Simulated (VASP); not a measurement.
## WS2: relaxation of cell and atoms with PBE+D3(BJ)

The system is WS2, a slab with vacuum.

```xyz
6
Lattice="3.1800 0.0000 0.0000 -1.5900 2.7540 0.0000 0.0000 0.0000 27.3750" Properties=species:S:1:pos:R:3 pbc="T T T"
S     0.0000    1.8360    9.0000
S     0.0000    1.8360   12.1250
S     1.5900    0.9180   15.2500
S     1.5900    0.9180   18.3750
W     1.5900    0.9180   10.5625
W     0.0000    1.8360   16.8125
```

| Item | Value |
| --- | --- |
| Program | VASP 6.6.1 |
| Task | relaxation of cell and atoms |
| Functional | PBE |
| Dispersion | D3(BJ) |
| Potentials or basis | VASP PAW PBE potentials, release 64 (S, W_sv) |
| Cutoff | 600 eV |
| k mesh | 12 × 12 × 1 |
| Occupations | gaussian, width 0.03 eV |
| Spin | no spin polarisation |
| Further INCAR settings | ALGO = Normal; EDIFF = 1e-06; IBRION = 2; EDIFFG = -0.01; NSW = 90; ISIF = 3 |

- Relaxed volume: 39.39 Å³/atom
- Relaxed cell: a = 3.158 Å, b = 3.158 Å, c = 27.375 Å, α = 90.00°, β = 90.00°, γ = 120.00°
- Space group after relaxing (to 0.05 Å): P-3m1 (No. 164)
- Energy gained by relaxing: 3.2 meV/atom
- Ionic steps: 23
- Largest force after relaxing: 0.008 eV/Å
- Band gap on the k mesh: 1.37 eV, indirect (least direct gap 1.88 eV)
- Dispersion energy per atom: -0.370 eV

Forces in eV/Å, atoms in the order of the input:
```
S    0.000  0.000 -0.008
S    0.000  0.000  0.002
S    0.000  0.000 -0.002
S    0.000  0.000  0.008
W    0.000  0.000  0.002
W    0.000  0.000 -0.002
```

Step by step:
```tsv
step	energy change (eV)	largest force (eV/Å)	pressure (GPa)	volume (Å³)
1	0.0000	0.1488	-0.46	239.74
2	-0.0076	0.2613	0.62	235.15
3	-0.0094	0.2270	0.29	236.52
4	-0.0135	0.0260	-0.10	236.07
5	-0.0135	0.0250	-0.10	236.07
6	-0.0136	0.0283	-0.10	236.11
7	-0.0140	0.0380	-0.13	236.24
8	-0.0146	0.0570	-0.18	236.50
9	-0.0152	0.0946	-0.30	237.01
10	-0.0152	0.0939	-0.30	237.01
11	-0.0153	0.0919	-0.30	237.01
12	-0.0154	0.0875	-0.29	237.00
13	-0.0157	0.0809	-0.27	236.99
14	-0.0163	0.0672	-0.24	236.96
15	-0.0172	0.0520	-0.17	236.90
16	-0.0183	0.0560	-0.04	236.79
17	-0.0175	0.1609	0.23	236.56
18	-0.0185	0.0723	0.04	236.72
19	-0.0188	0.0589	0.04	236.65
20	-0.0192	0.0294	0.02	236.44
21	-0.0192	0.0209	0.01	236.35
22	-0.0192	0.0200	0.02	236.36
23	-0.0192	0.0082	0.00	236.36
```

Final structure:
```
CELL_PARAMETERS angstrom
3.15754 0.00000 0.00000
-1.57877 2.73451 0.00000
0.00000 0.00000 27.37500
ATOMIC_POSITIONS crystal
S 0.33333 0.66667 0.33137
S 0.33333 0.66667 0.44645
S 0.66667 0.33333 0.55355
S 0.66667 0.33333 0.66863
W 0.66667 0.33333 0.38894
W 0.33333 0.66667 0.61106
```

Levels at points of the mesh, in eV from the valence-band top:
```tsv
k point	band 24	band 25	band 26	band 27	band 28	band 29
(0.00, 0.00, 0.00)	-1.97	-0.74	0.00	2.50	2.50	2.52
(0.50, 0.00, 0.00)	-1.58	-1.44	-1.34	2.54	2.56	2.88
```

Run time: 9.4 min on 4 MPI ranks on Intel(R) Xeon(R) 6975P-C (Granite Rapids) (shared host), peak memory 0.54 GiB a rank.

Caveat: spin-orbit coupling is left out, which moves the levels of the heavy elements. PBE gaps usually lie below the measured ones, often by a third to a half.
